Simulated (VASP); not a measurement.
Runs of VASP 6.6.1 on LuP. It takes space group Fm-3m (No. 225, cubic). Conventional cell: a = 5.524 Å, b = 5.524 Å, c = 5.524 Å, α = 90.00°, β = 90.00°, γ = 90.00°. Lu (site symmetry m-3m) has 6 P at 2.76 Å as nearest neighbours. P (site symmetry m-3m) has 6 Lu at 2.76 Å as nearest neighbours. The cell comes from a database or a generator and needn't be the stable form of this composition.

| task | level | potentials or basis | cell | cutoff (eV) | smearing | k mesh for the DOS | other keys | gap on the mesh (eV) | pressure (GPa) |
| --- | --- | --- | --- | --- | --- | --- | --- | --- | --- |
| single point | vdW-DF | VASP PAW PBE potentials, release 64 (Lu_3, P), 4f in core | as given | 520 | tetrahedron | - | - | none | 4.5 |
| single point | PBE | VASP PAW PBE potentials, release 64 (Lu, P) | as given | 520 | gaussian 0.02 eV | - | - | none | (a) |
| electron localisation function | optB88-vdW | VASP PAW PBE potentials, release 64 (Lu_3, P), 4f in core | volume scaled by 0.92 | 520 | gaussian 0.1 eV | - | - | none | 9.8 |
| band structure | r2SCAN | VASP PAW PBE potentials, release 64 (Lu_3, P), 4f in core | atoms moved at random, drawn with an rms of 0.15 Å | 600 | gaussian 0.05 eV | - | - | 0.15 | 4.2 |

Alike in all rows: no spin polarisation; k mesh 8 × 8 × 8.

Estimate the missing entries.

(a) 0.4.

Caveats: the PAW data sets were made with another functional, which shifts forces and pressure a little (some runs); tetrahedron occupations give inexact forces and stress in metals (some runs); spin-orbit coupling is left out, which moves the levels of the heavy elements (some runs).

A k mesh can miss the band edges, and the runs leave out spin-orbit coupling on Lu.

A gap of «none» marks a metal or a gap under the smearing width.

The runs don't all hold the same shells in valence.

Cost: 4 timed runs behind this (inputs of 2 atoms) took 16 s to 4.3 min of wall time each, on one MPI rank of Intel Xeon 6975P-C (Granite Rapids). Among them: PBE single point, 16 s; vdW-DF single point, 42 s; r2SCAN band structure, 4.3 min. Launch command of the longest: `mpirun -np 1 vasp_std > vasp.out`. This isn't a like-for-like benchmark. The hosts were shared with other jobs.
